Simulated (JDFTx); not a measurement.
# Li2S (Fm-3m) in JDFTx: notebook

One crystal, Li2S, is run at these levels: LDA, PBEsol; tasks: relaxation of cell and atoms.

Everything below comes from runs of JDFTx 1.7.0 (patched build). Logs are shortened: lines on timing, memory, paths and dates and some standing lists are left out, and cuts for length are marked. The log counts tension as positive stress, the text compression.

## 1. Starting point

Symmetry: Fm-3m, No. 225, cubic system. The conventional cell has a = 5.689 Å, b = 5.689 Å, c = 5.689 Å, α = 90.00°, β = 90.00°, γ = 90.00°. Around S (site symmetry m-3m) lie 8 Li at 2.46 Å. Li (site symmetry -43m) has 4 S at 2.46 Å as nearest neighbours.

## 2. Relaxation of cell and atoms, LDA

Li2S.in reads:

```
include Li2S.lattice
coords-type Lattice
include Li2S.ionpos

ion-species pseudo/S.upf
ion-species pseudo/Li.upf
elec-cutoff 37 296
elec-ex-corr lda-PW
kpoint-folding 8 8 8
elec-smearing Fermi 0.0018374661
elec-n-bands 11
electronic-SCF nIterations 100 energyDiffThreshold 1e-09
electronic-minimize nIterations 30 energyDiffThreshold 1e-7
forces-output-coords Cartesian
lattice-minimize nIterations 40 energyDiffThreshold 1e-6

dump-name run.$VAR
dump End Ecomponents EigStats BandEigs Kpoints Forces Stress
```

Li2S.lattice reads:

```
lattice \
    0.0000000000     5.3753259615     5.3753259615 \
    5.3753259615     0.0000000000     5.3753259615 \
    5.3753259615     5.3753259615     0.0000000000
```

Li2S.ionpos reads:

```
ion S      0.0000000000     0.0000000000     0.0000000000 1
ion Li     0.7500000000     0.7500000000     0.7500000000 1
ion Li     0.2500000000     0.2500000000     0.2500000000 1
```

Potentials or basis: PseudoDojo-SR-LDA-0.4.1-standard with smoothed tails.

The run is started by

```
jdftx -c 1 -i Li2S.in -o Li2S.out
```

Standard output:

```text
*************** JDFTx 1.7.0 (patched build) ***************

Input parsed successfully to the following command list (including defaults):
[... the input with its defaults ...]

---------- Setting up symmetries ----------

Found 48 point-group symmetries of the bravais lattice
Found 48 space-group symmetries with basis
Applied RMS atom displacement 0 bohrs to make symmetries exact.

---------- Initializing the Grid ----------
R =
[            0      5.37533      5.37533  ]
[      5.37533            0      5.37533  ]
[      5.37533      5.37533            0  ]
unit cell volume = 310.631
G =
[  -0.584447   0.584447   0.584447  ]
[   0.584447  -0.584447   0.584447  ]
[   0.584447   0.584447  -0.584447  ]
Minimum fftbox size, Smin = [  60  60  60  ]
Chosen fftbox size, S = [  60  60  60  ]

---------- Initializing tighter grid for wavefunction operations ----------
R =
[            0      5.37533      5.37533  ]
[      5.37533            0      5.37533  ]
[      5.37533      5.37533            0  ]
unit cell volume = 310.631
G =
[  -0.584447   0.584447   0.584447  ]
[   0.584447  -0.584447   0.584447  ]
[   0.584447   0.584447  -0.584447  ]
Minimum fftbox size, Smin = [  44  44  44  ]
Chosen fftbox size, S = [  48  48  48  ]

---------- Exchange Correlation functional ----------
Initalized Slater LDA exchange.
Initalized Perdew-Wang LDA correlation.

---------- Setting up pseudopotentials ----------
Width of ionic core gaussian charges (only for fluid interactions / plotting) set to 0

Reading pseudopotential file 'pseudo/S.upf':
  'S' pseudopotential, 'SLA  PW   NOGX NOGC' functional
  Generated using ONCVPSP code by D. R. Hamann
  6 valence electrons, 2 orbitals, 6 projectors, 1001 radial grid points, with lMax = 2
    3S    l: 0   occupation:  2.0   eigenvalue: -0.635064
    3P    l: 1   occupation:  4.0   eigenvalue: -0.261175
  Core radius for overlap checks: 1.67 bohrs.

Reading pseudopotential file 'pseudo/Li.upf':
  'Li' pseudopotential, 'SLA  PW   NOGX NOGC' functional
  Generated using ONCVPSP code by D. R. Hamann
  3 valence electrons, 2 orbitals, 4 projectors, 1001 radial grid points, with lMax = 1
    1S    l: 0   occupation:  2.0   eigenvalue: -1.878377
    2S    l: 0   occupation:  1.0   eigenvalue: -0.105608
  Core radius for overlap checks: 1.34 bohrs.

Initialized 2 species with 3 total atoms.

Folded 1 k-points by 8x8x8 to 512 k-points.

---------- Setting up k-points, bands, fillings ----------
Reduced to 29 k-points under symmetry.
Computing the number of bands and number of electrons
Calculating initial fillings.
nElectrons:  12.000000   nBands: 11   nStates: 29

----- Setting up reduced wavefunction bases (one per k-point) -----
average nbasis = 3340.330 , ideal nbasis = 3339.189

---------- Setting up ewald sum ----------
Optimum gaussian width for ewald sums = 2.281849 bohr.
Real space sum over 1331 unit cells with max indices [  5  5  5  ]
Reciprocal space sum over 3375 terms with max indices [  7  7  7  ]

---------- Allocating electronic variables ----------
Initializing wave functions:  linear combination of atomic orbitals
Note: number of bands (11) exceeds available atomic orbitals (8)
S pseudo-atom occupations:   s ( 2 )  p ( 4 )
Li pseudo-atom occupations:   s ( 2 1 )
	FillingsUpdate:  mu: +0.227723757  nElectrons: 12.000000
LCAOMinimize: Iter:   0  F: -24.5891791687270533  |grad|_K:  5.298e-03  alpha:  1.000e+00
	FillingsUpdate:  mu: +0.202245149  nElectrons: 12.000000
LCAOMinimize: Iter:   1  F: -24.6202055852144035  |grad|_K:  1.587e-04  alpha:  5.718e-01  linmin: -3.159e-01  cgtest:  8.700e-01
LCAOMinimize: Encountered beta<0, resetting CG.
[... 4 lines of inner loops ...]
LCAOMinimize: Encountered beta<0, resetting CG.
	FillingsUpdate:  mu: +0.201791753  nElectrons: 12.000000
LCAOMinimize: Iter:   4  F: -24.6202316819922302  |grad|_K:  1.498e-07  alpha:  6.591e-01  linmin:  1.833e-05  cgtest: -1.314e-04
LCAOMinimize: Converged (|Delta F|<1.000000e-06 for 2 iters).

--------- Lattice Minimization ---------

-------- Electronic minimization -----------
Will mix electronic density at each iteration.
	FillingsUpdate:  mu: +0.201791753  nElectrons: 12.000000
	FillingsUpdate:  mu: +0.156086719  nElectrons: 12.000000
SCF: Cycle:  0   F: -24.671558776792690   dF: -5.133e-02   |Residual|: 1.188e-01   |deigs|: 1.585e-01
	FillingsUpdate:  mu: +0.141282300  nElectrons: 12.000000
SCF: Cycle:  1   F: -24.696040531387332   dF: -2.448e-02   |Residual|: 2.900e-02   |deigs|: 2.072e-02
	FillingsUpdate:  mu: +0.139416325  nElectrons: 12.000000
SCF: Cycle:  2   F: -24.697607112961293   dF: -1.567e-03   |Residual|: 7.172e-03   |deigs|: 5.792e-03
	FillingsUpdate:  mu: +0.139512635  nElectrons: 12.000000
SCF: Cycle:  3   F: -24.697615977614767   dF: -8.865e-06   |Residual|: 1.187e-03   |deigs|: 1.122e-03
	FillingsUpdate:  mu: +0.139557891  nElectrons: 12.000000
SCF: Cycle:  4   F: -24.697617382243855   dF: -1.405e-06   |Residual|: 5.165e-04   |deigs|: 2.019e-04
	FillingsUpdate:  mu: +0.139638106  nElectrons: 12.000000
SCF: Cycle:  5   F: -24.697617722157339   dF: -3.399e-07   |Residual|: 1.332e-04   |deigs|: 1.486e-04
	FillingsUpdate:  mu: +0.139645479  nElectrons: 12.000000
SCF: Cycle:  6   F: -24.697617838196471   dF: -1.160e-07   |Residual|: 4.045e-05   |deigs|: 4.467e-05
	FillingsUpdate:  mu: +0.139652896  nElectrons: 12.000000
SCF: Cycle:  7   F: -24.697617879520287   dF: -4.132e-08   |Residual|: 8.431e-06   |deigs|: 4.084e-05
	FillingsUpdate:  mu: +0.139653373  nElectrons: 12.000000
SCF: Cycle:  8   F: -24.697617891471452   dF: -1.195e-08   |Residual|: 4.693e-06   |deigs|: 5.181e-05
	FillingsUpdate:  mu: +0.139653370  nElectrons: 12.000000
SCF: Cycle:  9   F: -24.697617896936592   dF: -5.465e-09   |Residual|: 5.347e-07   |deigs|: 6.086e-05
	FillingsUpdate:  mu: +0.139653274  nElectrons: 12.000000
SCF: Cycle: 10   F: -24.697617898197887   dF: -1.261e-09   |Residual|: 1.736e-06   |deigs|: 6.275e-05
	FillingsUpdate:  mu: +0.139653203  nElectrons: 12.000000
SCF: Cycle: 11   F: -24.697617898943513   dF: -7.456e-10   |Residual|: 7.295e-07   |deigs|: 8.486e-05
	FillingsUpdate:  mu: +0.139653244  nElectrons: 12.000000
SCF: Cycle: 12   F: -24.697617899060695   dF: -1.172e-10   |Residual|: 2.593e-07   |deigs|: 6.789e-05
SCF: Converged (|Delta E|<1.000000e-09 for 2 iters).
[... 19 lines left out ...]
# Ionic positions in lattice coordinates:
ion S   0.000000000000000   0.000000000000000   0.000000000000000 1
ion Li   0.750000000000000   0.750000000000000   0.750000000000000 1
ion Li   0.250000000000000   0.250000000000000   0.250000000000000 1

# Forces in Cartesian coordinates:
force S  -0.000000000000000   0.000000000000000  -0.000000000000000 1
force Li   0.000000000000000  -0.000000000000000  -0.000000000000000 1
force Li   0.000000000000000  -0.000000000000000  -0.000000000000000 1

# Energy components:
   Eewald =      -15.1124385804103643
       EH =        4.7215854137457205
     Eloc =      -15.3811328182244562
      Enl =       -7.4539884564443648
      Exc =       -6.4133604711341414
 Exc_core =        0.7475647182541106
       KE =       14.1941522951527990
-------------------------------------
     Etot =      -24.6976178990606954
       TS =        0.0000000000000001
-------------------------------------
        F =      -24.6976178990606954

LatticeMinimize: Iter:   0  F: -24.697617899060695  |grad|_K:  7.156e-03

#--- Lowdin population analysis ---
# oxidation-state S -1.138
# oxidation-state Li +0.646 +0.646

-------- Electronic minimization -----------
Will mix electronic density at each iteration.
	FillingsUpdate:  mu: +0.139653244  nElectrons: 12.000000
	FillingsUpdate:  mu: +0.140076340  nElectrons: 12.000000
SCF: Cycle:  0   F: -24.697668244571638   dF: -3.738e-06   |Residual|: 3.305e-04   |deigs|: 1.013e-04
	FillingsUpdate:  mu: +0.140077283  nElectrons: 12.000000
SCF: Cycle:  1   F: -24.697668430029339   dF: -1.855e-07   |Residual|: 8.999e-05   |deigs|: 6.959e-05
	FillingsUpdate:  mu: +0.140077838  nElectrons: 12.000000
SCF: Cycle:  2   F: -24.697668446297087   dF: -1.627e-08   |Residual|: 1.635e-05   |deigs|: 4.171e-05
	FillingsUpdate:  mu: +0.140078058  nElectrons: 12.000000
SCF: Cycle:  3   F: -24.697668446614848   dF: -3.178e-10   |Residual|: 5.216e-06   |deigs|: 3.078e-05
	FillingsUpdate:  mu: +0.140078202  nElectrons: 12.000000
SCF: Cycle:  4   F: -24.697668446727743   dF: -1.129e-10   |Residual|: 1.841e-06   |deigs|: 2.993e-05
SCF: Converged (|Delta E|<1.000000e-09 for 2 iters).

Setting wave functions to eigenvectors of Hamiltonian
LatticeMinimize: 	Wolfe criterion not satisfied: alpha: 1  (E-E0)/|gdotd0|: -0.986974  gdotd/gdotd0: 0.973306 (taking cubic step)

-------- Electronic minimization -----------
Will mix electronic density at each iteration.
	FillingsUpdate:  mu: +0.140078202  nElectrons: 12.000000
	FillingsUpdate:  mu: +0.140926589  nElectrons: 12.000000
SCF: Cycle:  0   F: -24.697764697386404   dF: -1.513e-05   |Residual|: 6.648e-04   |deigs|: 1.303e-04
	FillingsUpdate:  mu: +0.140928573  nElectrons: 12.000000
SCF: Cycle:  1   F: -24.697765402593681   dF: -7.052e-07   |Residual|: 1.775e-04   |deigs|: 1.054e-04
	FillingsUpdate:  mu: +0.140929687  nElectrons: 12.000000
SCF: Cycle:  2   F: -24.697765464827285   dF: -6.223e-08   |Residual|: 3.142e-05   |deigs|: 4.547e-05
	FillingsUpdate:  mu: +0.140930150  nElectrons: 12.000000
SCF: Cycle:  3   F: -24.697765465784620   dF: -9.573e-10   |Residual|: 1.093e-05   |deigs|: 2.184e-05
	FillingsUpdate:  mu: +0.140930402  nElectrons: 12.000000
SCF: Cycle:  4   F: -24.697765466194404   dF: -4.098e-10   |Residual|: 4.207e-06   |deigs|: 2.114e-05
SCF: Converged (|Delta E|<1.000000e-09 for 2 iters).

Setting wave functions to eigenvectors of Hamiltonian
LatticeMinimize: 	Wolfe criterion not satisfied: alpha: 3  (E-E0)/|gdotd0|: -2.88134  gdotd/gdotd0: 0.91967 (taking cubic step)

-------- Electronic minimization -----------
Will mix electronic density at each iteration.
	FillingsUpdate:  mu: +0.140930402  nElectrons: 12.000000
	FillingsUpdate:  mu: +0.142635932  nElectrons: 12.000000
SCF: Cycle:  0   F: -24.697940052460673   dF: -6.168e-05   |Residual|: 1.330e-03   |deigs|: 3.846e-04
	FillingsUpdate:  mu: +0.142640041  nElectrons: 12.000000
SCF: Cycle:  1   F: -24.697942800074266   dF: -2.748e-06   |Residual|: 3.579e-04   |deigs|: 1.911e-04
	FillingsUpdate:  mu: +0.142642320  nElectrons: 12.000000
SCF: Cycle:  2   F: -24.697943047714848   dF: -2.476e-07   |Residual|: 6.435e-05   |deigs|: 7.394e-05
	FillingsUpdate:  mu: +0.142643219  nElectrons: 12.000000
SCF: Cycle:  3   F: -24.697943051100559   dF: -3.386e-09   |Residual|: 2.273e-05   |deigs|: 1.809e-05
	FillingsUpdate:  mu: +0.142643725  nElectrons: 12.000000
SCF: Cycle:  4   F: -24.697943052679694   dF: -1.579e-09   |Residual|: 1.027e-05   |deigs|: 1.665e-05
	FillingsUpdate:  mu: +0.142643756  nElectrons: 12.000000
SCF: Cycle:  5   F: -24.697943052965194   dF: -2.855e-10   |Residual|: 3.123e-06   |deigs|: 1.571e-05
	FillingsUpdate:  mu: +0.142643806  nElectrons: 12.000000
SCF: Cycle:  6   F: -24.697943053037761   dF: -7.257e-11   |Residual|: 7.102e-07   |deigs|: 1.657e-05
SCF: Converged (|Delta E|<1.000000e-09 for 2 iters).

Setting wave functions to eigenvectors of Hamiltonian
# Lattice vectors:
R =
[            0       5.3524       5.3524  ]
[       5.3524            0       5.3524  ]
[       5.3524       5.3524            0  ]
unit cell volume = 306.673

# Strain tensor in Cartesian coordinates:
[  -0.00426537            0            0  ]
[            0  -0.00426537            0  ]
[            0            0  -0.00426537  ]
[... 259 lines left out ...]
# Forces in Cartesian coordinates:
force S   0.000000000000000  -0.000000000000000  -0.000000000000000 1
force Li   0.000000000000000  -0.000000000000000   0.000000000000000 1
force Li  -0.000000000000000   0.000000000000000  -0.000000000000000 1

# Energy components:
   Eewald =      -15.4429339643573957
       EH =        4.5883563033535220
     Eloc =      -14.9542065137817168
      Enl =       -7.4549234715054675
      Exc =       -6.4384601935654473
 Exc_core =        0.7475647151829651
       KE =       14.2560594122297033
-------------------------------------
     Etot =      -24.6985437124438363
       TS =        0.0000000000000001
-------------------------------------
        F =      -24.6985437124438363

LatticeMinimize: Iter:   5  F: -24.698543712443836  |grad|_K:  6.295e-08  alpha:  1.000e+00  linmin: -1.000e+00
LatticeMinimize: Converged (|Delta F|<1.000000e-06 for 2 iters).

#--- Lowdin population analysis ---
# oxidation-state S -1.146
# oxidation-state Li +0.651 +0.651

Dumping 'run.eigStats' ...
	eMin: -1.487659 at state 0 ( [ +0.000000 +0.000000 +0.000000 ] spin 0 )
	HOMO: +0.095221 at state 0 ( [ +0.000000 +0.000000 +0.000000 ] spin 0 )
	mu  : +0.155125
	LUMO: +0.209892 at state 20 ( [ +0.000000 +0.500000 +0.500000 ] spin 0 )
	eMax: +0.573208 at state 4 ( [ +0.000000 +0.000000 +0.500000 ] spin 0 )
	HOMO-LUMO gap: +0.114671
	Optical gap  : +0.162316 at state 0 ( [ +0.000000 +0.000000 +0.000000 ] spin 0 )
Done!
[note: mu as printed may lie anywhere between the filled and the empty levels]
```

Wall time 2.4 min (1 thread of Intel Xeon Platinum 8559C (Emerald Rapids), shared host); peak memory 0.12 GiB.

What came out:

```
Free energy                            : -672.0816 eV
Relaxed volume                         : 14.38 Å³/atom
Relaxed cell                           : a = 3.937 Å, b = 3.937 Å, c = 3.937 Å, α = 60.00°, β = 60.00°, γ = 60.00°
Space group after relaxing (to 0.05 Å) : Fm-3m (No. 225)
Energy gained by relaxing              : 8.4 meV/atom
Ionic steps                            : 6
Pressure after relaxing                : 0.0 GPa
Band gap on the k mesh                 : 3.12 eV, indirect (least direct gap 4.42 eV)
Loewdin charges                        : S -1.15; Li +0.65 e
```

Step by step:
| step | energy change (eV) | largest force (eV/Å) | pressure (GPa) | volume (Å³) |
| --- | --- | --- | --- | --- |
| 1 | 0.0000 | 0.0000 | -2.65 | 46.03 |
| 2 | -0.0088 | 0.0000 | -2.18 | 45.44 |
| 3 | -0.0252 | 0.0000 | 0.11 | 43.03 |
| 4 | -0.0252 | 0.0000 | 0.00 | 43.14 |
| 5 | -0.0252 | 0.0000 | 0.00 | 43.14 |
| 6 | -0.0252 | 0.0000 | 0.00 | 43.14 |

Final structure:
```
S Li
1.0
     0.00000    2.78363    2.78363
     2.78363    0.00000    2.78363
     2.78363    2.78363    0.00000
S Li
1 2
Direct
  0.00000 0.00000 0.00000
  0.75000 0.75000 0.75000
  0.25000 0.25000 0.25000
```

Caveat: the plane waves are those of the starting cell, so after so large a change of volume the result is rough. A k mesh can miss the band edges.

## 3. Relaxation of cell and atoms, PBEsol

Li2S.in, as its differences from that of step 2:

```diff
@@ -7,3 +7,3 @@
 elec-cutoff 37 296
-elec-ex-corr lda-PW
+elec-ex-corr gga-PBEsol
 kpoint-folding 8 8 8
```

Li2S.lattice is that of step 2.

Li2S.ionpos is that of step 2.

Potentials or basis: PseudoDojo-SR-PBEsol-0.4.1-standard with smoothed tails.

The run is started by

```
jdftx -c 1 -i Li2S.in -o Li2S.out
```

Run time: 2.3 min. Hardware: 1 thread of Intel Xeon Platinum 8559C (Emerald Rapids), shared host; peak memory 0.12 GiB.

The run converged. Its results:

| Quantity | Value |
| --- | --- |
| Free energy | -672.4933 eV |
| Relaxed volume | 15.06 Å³/atom |
| Relaxed cell | a = 3.998 Å, b = 3.998 Å, c = 3.998 Å, α = 60.00°, β = 60.00°, γ = 60.00° |
| Space group after relaxing (to 0.05 Å) | Fm-3m (No. 225) |
| Energy gained by relaxing | 0.7 meV/atom |
| Ionic steps | 5 |
| Pressure after relaxing | 0.0 GPa |
| Band gap on the k mesh | 3.21 eV, indirect (least direct gap 4.21 eV) |
| Loewdin charges | S -1.14; Li +0.64 e |

The path:
```
step  energy change (eV)  largest force (eV/Å)  pressure (GPa)  volume (Å³)
   1              0.0000                0.0000           -0.75        46.03
   2             -0.0007                0.0000           -0.61        45.86
   3             -0.0020                0.0000            0.00        45.20
   4             -0.0020                0.0000            0.00        45.19
   5             -0.0020                0.0000            0.00        45.19
```

Final structure:
```
CELL_PARAMETERS angstrom
0.00000 2.82716 2.82716
2.82716 0.00000 2.82716
2.82716 2.82716 0.00000
ATOMIC_POSITIONS crystal
S 0.00000 0.00000 0.00000
Li 0.75000 0.75000 0.75000
Li 0.25000 0.25000 0.25000
```

Levels at points of the mesh, in eV from the valence-band top:
| k point | band 4 | band 5 | band 6 | band 7 | band 8 | band 9 |
| --- | --- | --- | --- | --- | --- | --- |
| (0.00, 0.00, 0.00) | 0.00 | 0.00 | 0.00 | 4.21 | 6.15 | 6.15 |
| (0.00, 0.00, 0.50) | -3.00 | -0.53 | -0.53 | 6.10 | 6.48 | 6.48 |
| (0.00, 0.50, 0.50) | -2.24 | -1.49 | -1.49 | 3.21 | 7.05 | 11.14 |

A k mesh can miss the band edges.
